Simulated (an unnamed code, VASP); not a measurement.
# VH2: VASP beside the unnamed code

```
V H
1.0
     0.00000    2.13550    2.13550
     2.13550    0.00000    2.13550
     2.13550    2.13550    0.00000
V H
1 2
Direct
  0.00000 0.00000 0.00000
  0.75000 0.75000 0.75000
  0.25000 0.25000 0.25000
```

Alike in both runs: task single point; functional PBE; k mesh 11 × 11 × 11; occupations fermi-dirac, width 0.05 eV; collinear spin, ferromagnetic start.

```csv
,VASP,unnamed code
version,VASP 6.6.1,unnamed code
potentials or method,"VASP PAW PBE potentials, release 64 (V_sv, H)",unnamed-code PAW
plane-wave cutoff (eV),520,420
valence electrons in the cell,15,15
```

|  | VASP | unnamed code | unnamed code less VASP |
| --- | --- | --- | --- |
| gap on the k mesh at the Fermi level (eV) | none | none | - |
| pressure (GPa) | -6.8 | -6.9 | -0.06 |
| net moment per atom (μB) | 0.00 | 0.00 | 0.000 |

A gap of «none» marks a metal or a gap that the smearing closes. With one functional, cell and mesh, what is left measures potentials, basis and numerics.

Caveats: the pressure holds a Pulay correction of +0.3 GPa for the finite cutoff (unnamed code); the starting moments weren't kept (unnamed code).

How long it took:

- unnamed code: 1.9 s of wall time on 2 threads of an Arm Neoverse V2, started by `dft run input.yaml --threads 2 --pin off --max-ram 5120MiB --backend cpu --events-out ev --progress --plain --runs-dir out`.

Each time is that of a single run on a shared host, so it is rough. A time includes anything else that the run computed. The unnamed code was a development build. These times show the scale of the cost.
